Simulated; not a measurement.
Crystal: CrBr2.

```
CELL_PARAMETERS angstrom
3.74467 -1.83106 0.00000
3.74467 1.83106 0.00000
-0.72685 0.00000 6.46595
ATOMIC_POSITIONS crystal
Br 0.35423 0.35423 0.76677
Br 0.64577 0.64577 0.23323
Cr 0.00000 0.00000 0.00000
```

The cell is a database's computed one.

Base run:

* Program: an electronic-structure code
* Functional: PBEsol
* Potentials or basis: built-in PAW
* Cutoff: 420 eV (not typed: the program's choice for these potentials)
* k mesh: 8 × 8 × 4
* Occupations: fermi-dirac, width 0.05 eV
* Spin: collinear spin, ferromagnetic start
* Starting moments: [0.0, 0.0, 3.0] μB

Its results: band gap on the k mesh 0.40 eV, indirect (least direct gap 0.61 eV); pressure -2.4 GPa; net moment 4.00 μB per cell; site moments Br -0.02; Cr +3.50 μB; largest force 0.395 eV/Å.

**Question.** The run is repeated on the same cell with these changes: functional from PBEsol to LDA; hubbard terms from none to Cr d U = 3 eV; hubbard projectors from none to ortho-atomic (the default). What comes out?

**Answer.** Band gap on the k mesh 1.29 eV, indirect (least direct gap 1.53 eV); pressure -2.8 GPa; net moment 4.00 μB per cell; site moments Br -0.05; Cr +3.57 μB; largest force 0.324 eV/Å.

Several settings changed at once, so the effect can't be laid on one alone.

Caveats: the PAW data sets come from PBE, with cores solved anew for the run's functional, which leaves a small shift of forces and pressure; this functional lacks dispersion, which binds the layers, so the pressure and a relaxed spacing across them are unreliable (some runs); the magnetic or orbital state may not be the lowest (some runs).

Wall time of the runs with 3 atoms in the input: PBEsol band structure, 9.8 s; LDA+U band structure, 14 s. They ran on 2 threads of Intel Xeon Platinum 8581C (Emerald Rapids). Launch command: `dft run input.yaml --threads 2 --pin off --max-ram 5120MiB --backend cpu --events-out ev --progress --plain --runs-dir out`. The times give a sense of scale, and aren't a controlled comparison. The hosts were shared with other jobs. The program was a development build.
